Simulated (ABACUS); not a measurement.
# B2W (P6/mmm) in ABACUS: a series of runs

One crystal, B2W, is run at these levels: PBE; tasks: equation of state.

Everything below comes from runs of ABACUS 3.10.1. Logs are shortened: lines on timing, memory, paths and dates and some standing lists are left out, and cuts for length are marked.

## 1. Starting point

The structure is hexagonal, space group P6/mmm (No. 191). The conventional cell has a = 3.020 Å, b = 3.020 Å, c = 3.050 Å, α = 90.00°, β = 90.00°, γ = 120.00°. W (site symmetry 6/mmm) is surrounded by 12 B at 2.32 Å. Around B (site symmetry -6m2) lie 3 B at 1.74 Å.

## 2. Equation of state, PBE, 7.55 Å³/atom (volume scaled by 0.94)

File INPUT:

```
INPUT_PARAMETERS
suffix              B2W
calculation         scf
basis_type          lcao
pseudo_dir          ./
orbital_dir         ./
symmetry            1
dft_functional      pbe
ecutwfc             100
pseudo_rcut         10
nspin               1
nbands              14
ks_solver           genelpa
smearing_method     fd
smearing_sigma      0.00367493
scf_thr             1e-07
scf_nmax            100
mixing_type         broyden
mixing_beta         0.7
cal_force           1
cal_stress          1
out_mul             1
```

File STRU:

```
ATOMIC_SPECIES
W 183.8400 W.upf
B 10.8100 B.upf

NUMERICAL_ORBITAL
W_confined-atom_7au_4s3p3d1f.orb
B_confined-atom_7au_3s3p2d1f.orb

LATTICE_CONSTANT
1.8897261246

LATTICE_VECTORS
2.9583500483 0.0000000000 0.0000000000
-1.4791750242 2.5620062951 0.0000000000
0.0000000000 0.0000000000 2.9877376316

ATOMIC_POSITIONS
Direct

W
0.0
1
0.0000000000 0.0000000000 0.0000000000 1 1 1

B
0.0
2
0.6666666667 0.3333333333 0.5000000000 1 1 1
0.3333333333 0.6666666667 0.5000000000 1 1 1
```

File KPT:

```
K_POINTS
0
Gamma
10 10 9 0 0 0
```

Potentials or basis: PseudoDojo NC SR 0.4.1 PBE standard, TZDP LCAO (the cutoffs set its grid).

Launch:

```bash
$ OMP_NUM_THREADS=1 mpirun -np 4 abacus > log
```

running log:

```text
ABACUS v3.10.1

               Atomic-orbital Based Ab-initio Computation at UStc

 ------------------------------------------------------------------------------------

 READING GENERAL INFORMATION
                           global_out_dir = OUT.B2W/
                           global_in_card = INPUT
                               pseudo_dir = ./
                              orbital_dir = ./
                                    DSIZE = 4
                                    GSIZE = 1

 READING UNITCELL INFORMATION
                                    ntype = 2
                  lattice constant (Bohr) = 1.88973
              lattice constant (Angstrom) = 1

 READING ATOM TYPE 1
                               atom label = W
                      L=0, number of zeta = 4
                      L=1, number of zeta = 3
                      L=2, number of zeta = 3
                      L=3, number of zeta = 1
             number of atom for this type = 1

 READING ATOM TYPE 2
                               atom label = B
                      L=0, number of zeta = 3
                      L=1, number of zeta = 3
                      L=2, number of zeta = 2
                      L=3, number of zeta = 1
             number of atom for this type = 2

                        TOTAL ATOM NUMBER = 3
DIRECT COORDINATES
    atom                   x                   y                   z     mag                  vx                  vy                  vz
taud_W1            0.0000000000        0.0000000000        0.0000000000  0.0000        0.0000000000        0.0000000000        0.0000000000
taud_B1            0.6666666667        0.3333333333        0.5000000000  0.0000        0.0000000000        0.0000000000        0.0000000000
taud_B2            0.3333333333        0.6666666667        0.5000000000  0.0000        0.0000000000        0.0000000000        0.0000000000

                          Volume (Bohr^3) = 152.816
                             Volume (A^3) = 22.645

 Lattice vectors: (Cartesian coordinate: in unit of a_0)
             +2.95835                  +0                  +0
             -1.47918            +2.56201                  +0
                   +0                  +0            +2.98774
 Reciprocal vectors: (Cartesian coordinate: in unit of 2 pi/a_0)
            +0.338026            +0.19516                  -0
                   -0           +0.390319                  -0
                   +0                  -0           +0.334701
 The esolver type has been set to : ksdft_lcao

                PAO radial cut off (Bohr) = 10

 Read in pseudopotential file is W.upf
                     pseudopotential type = NC
          exchange-correlation functional = PBE
                 nonlocal core correction = 1
[... 226 lines left out ...]
                 big cell numbers in grid = [ 12, 12, 12 ]
             meshcell numbers in big cell = [ 3, 3, 3 ]
                        extended fft grid = [ 18, 18, 15 ]
                dimension of extened grid = [ 49, 49, 43 ]
                            UnitCellTotal = 125
              Atom number in sub-FFT-grid = 3
    Local orbitals number in sub-FFT-grid = 93
                                ParaV.nnr = 261701
                                 init_chg = atomic

 LCAO ALGORITHM --------------- ION=   1  ELEC=   1--------------------------------

 Density error is 0.112695721201
----------------------------------------------------------
     Energy           Rydberg                 eV
----------------------------------------------------------
 E_KohnSham     -163.2355023515      -2220.9329478725
 E_Harris       -166.7994032394      -2269.4223070550
 E_Fermi        1.8213014562         24.7800775804
----------------------------------------------------------
[... 80 lines left out ...]
 Density error is 1.28795715451e-08
----------------------------------------------------------
     Energy           Rydberg                 eV
----------------------------------------------------------
 E_KohnSham     -163.4173690605      -2223.4073713913
 E_KS(sigma->0) -163.4170552505      -2223.4031017874
 E_Harris       -163.4173687356      -2223.4073669710
 E_band         0.6514810790         8.8638548131
 E_one_elec     -3.6231014299        -49.2948238780
 E_Hartree      16.8936377026        229.8497327032
 E_xc           -38.7284306829       -526.9273318850
 E_Ewald        -137.9588470304      -1877.0264091237
 E_entropy(-TS) -0.0006276200        -0.0085392078
 E_descf        0.0000000000         0.0000000000
 E_exx          0.0000000000         0.0000000000
 E_Fermi        1.7926211003         24.3898613191
----------------------------------------------------------

 charge density convergence is achieved
 final etot is -2223.4073714 eV
 EFERMI = 24.389861319 eV

 STATE ENERGY(eV) AND OCCUPATIONS    NSPIN == 1
 1/70 kpoint (Cartesian) = 0.0000 0.0000 0.0000 (647 pws)
       1       -50.8012     0.00222222
       2       -15.1882     0.00222222
       3       -14.8679     0.00222222
       4       -14.8679     0.00222222
       5        6.99641     0.00222222
       6        17.6591     0.00222222
       7        17.6591     0.00222222
       8        17.7211     0.00222222
       9        20.4733     0.00222222
      10        24.8550    2.02438e-07
      11        24.8550    2.02438e-07
      12        27.9694    1.79997e-34
      13        27.9694    1.79997e-34
      14        28.0108    7.86212e-35
[... 66 lines left out ...]
       1       -50.7519     0.00666667
       2       -15.6238     0.00666667
       3       -15.0668     0.00666667
       4       -15.0478     0.00666667
       5        10.9316     0.00666667
       6        12.8234     0.00666667
       7        17.4954     0.00666667
       8        17.5115     0.00666667
       9        18.5749     0.00666667
      10        23.7308     0.00666665
      11        25.8596    1.14185e-15
      12        25.9912    8.21318e-17
      13        26.9348    5.23769e-25
      14        30.3254    1.85415e-54

[... levels at 64 further k points ...]

 correction force for each atom along direction 1 is 1.49371e-14
 correction force for each atom along direction 2 is -8.29718e-14
 correction force for each atom along direction 3 is 9.49842e-14
------------------------------------------------------------------------------------------
 TOTAL-FORCE (eV/Angstrom)
------------------------------------------------------------------------------------------
                        W1         0.0000000000         0.0000000000         0.0000000000
                        B1         0.0000000000         0.0000000000         0.0000000000
                        B2         0.0000000000         0.0000000000         0.0000000000
------------------------------------------------------------------------------------------

----------------------------------------------------------------
 TOTAL-STRESS (KBAR)
----------------------------------------------------------------
       665.3741652713         0.0000000130         0.0000000000
         0.0000000130       665.3741652790        -0.0000000000
         0.0000000000         0.0000000000       841.1265703371
----------------------------------------------------------------
 TOTAL-PRESSURE: 723.958300 KBAR

 --------------------------------------------
 !FINAL_ETOT_IS -2223.4073713913244319 eV
 --------------------------------------------
```

Wall time 19 s (4 MPI ranks of AMD EPYC 7B13 (Zen 3), shared host); peak memory 0.64 GiB.

What came out:

* Free energy: -2223.4074 eV
* Pressure: 72.4 GPa
* Band gap on the k mesh: none (metal or under the smearing width)
* Mulliken charges: W +0.54; B -0.27 e

Caveat: the atomic orbitals were generated for these runs and aren't a published set; Mulliken charges move with the basis; the basis of atomic orbitals isn't converged, which shifts pressures, moduli and gaps.

## 3. Equation of state, PBE, 7.71 Å³/atom (volume scaled by 0.96)

INPUT is that of step 2.

Changes to STRU since step 2:

```diff
@@ -12,5 +12,5 @@
 LATTICE_VECTORS
-2.9583500483 0.0000000000 0.0000000000
--1.4791750242 2.5620062951 0.0000000000
-0.0000000000 0.0000000000 2.9877376316
+2.9791841858 0.0000000000 0.0000000000
+-1.4895920929 2.5800491874 0.0000000000
+0.0000000000 0.0000000000 3.0087787307
```

KPT is that of step 2.

Potentials or basis: PseudoDojo NC SR 0.4.1 PBE standard, TZDP LCAO (the cutoffs set its grid).

Launch:

```bash
$ OMP_NUM_THREADS=1 mpirun -np 4 abacus > log
```

Run time: 20 s. Hardware: 4 MPI ranks of AMD EPYC 7B13 (Zen 3), shared host; peak memory 0.64 GiB.

It converged, with:

```
Free energy            : -2223.6063 eV
Pressure               : 60.1 GPa
Band gap on the k mesh : none (metal or under the smearing width)
Mulliken charges       : W +0.55; B -0.28 e
```

Caveat: the atomic orbitals were generated for these runs and aren't a published set; Mulliken charges move with the basis; the basis of atomic orbitals isn't converged, which shifts pressures, moduli and gaps.

## 4. Equation of state, PBE, 7.87 Å³/atom (volume scaled by 0.98)

INPUT is that of step 3.

Changes to STRU since step 3:

```diff
@@ -12,5 +12,5 @@
 LATTICE_VECTORS
-2.9791841858 0.0000000000 0.0000000000
--1.4895920929 2.5800491874 0.0000000000
-0.0000000000 0.0000000000 3.0087787307
+2.9997309329 0.0000000000 0.0000000000
+-1.4998654665 2.5978431924 0.0000000000
+0.0000000000 0.0000000000 3.0295295846
```

KPT is that of step 3.

Launch:

```bash
$ OMP_NUM_THREADS=1 mpirun -np 4 abacus > log
```

Wall time 22 s (4 MPI ranks of AMD EPYC 7B13 (Zen 3), shared host); peak memory 0.64 GiB.

It converged, with:

```
Free energy            : -2223.7702 eV
Pressure               : 49.0 GPa
Band gap on the k mesh : none (metal or under the smearing width)
Mulliken charges       : W +0.56; B -0.28 e
```

Caveat: the atomic orbitals were generated for these runs and aren't a published set; Mulliken charges move with the basis; the basis of atomic orbitals isn't converged, which shifts pressures, moduli and gaps.

## 5. Equation of state, PBE, 8.03 Å³/atom

INPUT is that of step 4.

Changes to STRU since step 4:

```diff
@@ -12,5 +12,5 @@
 LATTICE_VECTORS
-2.9997309329 0.0000000000 0.0000000000
--1.4998654665 2.5978431924 0.0000000000
-0.0000000000 0.0000000000 3.0295295846
+3.0200000000 0.0000000000 0.0000000000
+-1.5100000000 2.6153967194 0.0000000000
+0.0000000000 0.0000000000 3.0500000000
```

KPT is that of step 4.

Launch:

```bash
$ OMP_NUM_THREADS=1 mpirun -np 4 abacus > log
```

Run time: 21 s. Hardware: 4 MPI ranks of AMD EPYC 7B13 (Zen 3), shared host; peak memory 0.64 GiB.

Results (log left out):

- Free energy: -2223.9022 eV
- Pressure: 38.9 GPa
- Band gap on the k mesh: none (metal or under the smearing width)
- Mulliken charges: W +0.55; B -0.28 e

Caveat: the atomic orbitals were generated for these runs and aren't a published set; Mulliken charges move with the basis; the basis of atomic orbitals isn't converged, which shifts pressures, moduli and gaps.

## 6. Equation of state, PBE, 8.19 Å³/atom (volume scaled by 1.02)

INPUT is that of step 5.

Changes to STRU since step 5:

```diff
@@ -12,5 +12,5 @@
 LATTICE_VECTORS
-3.0200000000 0.0000000000 0.0000000000
--1.5100000000 2.6153967194 0.0000000000
-0.0000000000 0.0000000000 3.0500000000
+3.0400005829 0.0000000000 0.0000000000
+-1.5200002914 2.6327177323 0.0000000000
+0.0000000000 0.0000000000 3.0701992642
```

KPT is that of step 5.

Potentials or basis: PseudoDojo NC SR 0.4.1 PBE standard, TZDP LCAO (the cutoffs set its grid).

Launch:

```bash
$ OMP_NUM_THREADS=1 mpirun -np 4 abacus > log
```

Wall time 22 s (4 MPI ranks of AMD EPYC 7B13 (Zen 3), shared host); peak memory 0.64 GiB.

It converged, with:

```
Free energy            : -2224.0054 eV
Pressure               : 29.8 GPa
Band gap on the k mesh : none (metal or under the smearing width)
Mulliken charges       : W +0.54; B -0.27 e
```

Caveat: the atomic orbitals were generated for these runs and aren't a published set; Mulliken charges move with the basis; the basis of atomic orbitals isn't converged, which shifts pressures, moduli and gaps.

## 7. Equation of state, PBE, 8.35 Å³/atom (volume scaled by 1.04)

INPUT is that of step 6.

Changes to STRU since step 6:

```diff
@@ -12,5 +12,5 @@
 LATTICE_VECTORS
-3.0400005829 0.0000000000 0.0000000000
--1.5200002914 2.6327177323 0.0000000000
-0.0000000000 0.0000000000 3.0701992642
+3.0597413995 0.0000000000 0.0000000000
+-1.5298706998 2.6498137810 0.0000000000
+0.0000000000 0.0000000000 3.0901361817
```

KPT is that of step 6.

Launch:

```bash
$ OMP_NUM_THREADS=1 mpirun -np 4 abacus > log
```

It took 21 s on 4 MPI ranks of AMD EPYC 7B13 (Zen 3), shared host; peak memory 0.64 GiB.

Results (log left out):

* Free energy: -2224.0823 eV
* Pressure: 21.5 GPa
* Band gap on the k mesh: none (metal or under the smearing width)
* Mulliken charges: W +0.51; B -0.26 e

Caveat: the atomic orbitals were generated for these runs and aren't a published set; Mulliken charges move with the basis; the basis of atomic orbitals isn't converged, which shifts pressures, moduli and gaps.

## 8. Equation of state, PBE, 8.51 Å³/atom (volume scaled by 1.06)

INPUT is that of step 7.

Changes to STRU since step 7:

```diff
@@ -12,5 +12,5 @@
 LATTICE_VECTORS
-3.0597413995 0.0000000000 0.0000000000
--1.5298706998 2.6498137810 0.0000000000
-0.0000000000 0.0000000000 3.0901361817
+3.0792307237 0.0000000000 0.0000000000
+-1.5396153619 2.6666920308 0.0000000000
+0.0000000000 0.0000000000 3.1098191084
```

KPT is that of step 7.

Launch:

```bash
$ OMP_NUM_THREADS=1 mpirun -np 4 abacus > log
```

It took 21 s on 4 MPI ranks of AMD EPYC 7B13 (Zen 3), shared host; peak memory 0.64 GiB.

Results (log left out):

```yaml
Free_energy: -2224.1354 eV
Pressure: 13.9 GPa
Band_gap_on_the_k_mesh: none (metal or under the smearing width)
Mulliken_charges: W +0.48; B -0.24 e
```

Caveat: the atomic orbitals were generated for these runs and aren't a published set; Mulliken charges move with the basis; the basis of atomic orbitals isn't converged, which shifts pressures, moduli and gaps.

## 9. Equation of state, PBE

Potentials or basis: PseudoDojo NC SR 0.4.1 PBE standard, TZDP LCAO (the cutoffs set its grid).

This step only gathers the single runs of the series.

What came out:

```yaml
Equilibrium_volume: "8.86 Å³/atom (rough: see the caveat)"
Bulk_modulus_at_fixed_shape_and_positions: 325 GPa (rough)
```

Energy against volume, from the lowest point:
| volume (Å³/atom) | energy (meV/atom) |
| --- | --- |
| 7.548 | 242.67 |
| 7.709 | 176.34 |
| 7.870 | 121.73 |
| 8.030 | 77.72 |
| 8.191 | 43.33 |
| 8.351 | 17.69 |
| 8.512 | 0.00 |

Caveat: the atomic orbitals were generated for these runs and aren't a published set; the minimum lies near or beyond the end of the volumes run; the cell was scaled at fixed shape and fractional positions, which overstates the stiffness of a crystal with free parameters, most of all of layers and chains; the basis of atomic orbitals isn't converged, which shifts pressures, moduli and gaps.
